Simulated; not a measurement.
The system is SiB6.

```
CELL_PARAMETERS angstrom
4.13000 0.00000 0.00000
0.00000 4.13000 0.00000
0.00000 0.00000 4.13000
ATOMIC_POSITIONS crystal
Si 0.00000 0.00000 0.00000
B 0.50000 0.50000 0.79000
B 0.50000 0.50000 0.21000
B 0.50000 0.79000 0.50000
B 0.79000 0.50000 0.50000
B 0.50000 0.21000 0.50000
B 0.21000 0.50000 0.50000
```

```yaml
Program: an electronic-structure code
Task: relaxation of cell and atoms
Functional: PBE
Dispersion: D4
Potentials_or_basis: built-in PAW
Cutoff: "420 eV (not typed: the program's choice for these potentials)"
k_mesh: 7 × 7 × 7
Occupations: fermi-dirac, width 0.05 eV
Spin: no spin polarisation
```

At the start: volume 10.06 Å³/atom.

Q: How do energy, volume and symmetry change on relaxing?

A: It ends after 8 steps and the volume is 9.83 Å³/atom (-2.3 %); space group Pm-3m (No. 221, to 0.05 Å).

Step by step:
| step | energy change (eV) | largest force (eV/Å) | volume (Å³) |
| --- | --- | --- | --- |
| 1 | 0.0000 | 2.6643 | 70.44 |
| 2 | -0.2759 | 1.2795 | 68.23 |
| 3 | -0.3449 | 0.0044 | 68.36 |
| 4 | -0.3458 | 0.0114 | 68.90 |
| 5 | -0.3459 | 0.0002 | 68.86 |
| 6 | -0.3436 | 0.0010 | 68.86 |
| 7 | -0.3436 | 0.0001 | 68.83 |
| 8 | -0.3436 | 0.0001 | 68.83 |

Final structure:
```
Si B
1.0
     4.09828    0.00000    0.00000
     0.00000    4.09828    0.00000
     0.00000    0.00000    4.09828
Si B
1 6
Cartesian
  0.0000 0.0000 0.0000
  2.0491 2.0491 3.2792
  2.0491 2.0491 0.8191
  2.0491 3.2792 2.0491
  3.2792 2.0491 2.0491
  2.0491 0.8191 2.0491
  0.8191 2.0491 2.0491
```

Caveat: the plane-wave basis is chosen anew once the cell has moved, so the energies of steps on either side of that aren't comparable.

The PBE+D4 cell relaxation behind this (7 atoms in its input) needed 6.7 s on 4 threads of Arm Neoverse V1, with a peak memory of 0.36 GiB. Command: `dft run input.yaml --threads 4 --pin off --max-ram 11264MiB --backend cpu --events-out ev --progress --plain --runs-dir out`. The host was shared, so the time is rough. The program was a development build.
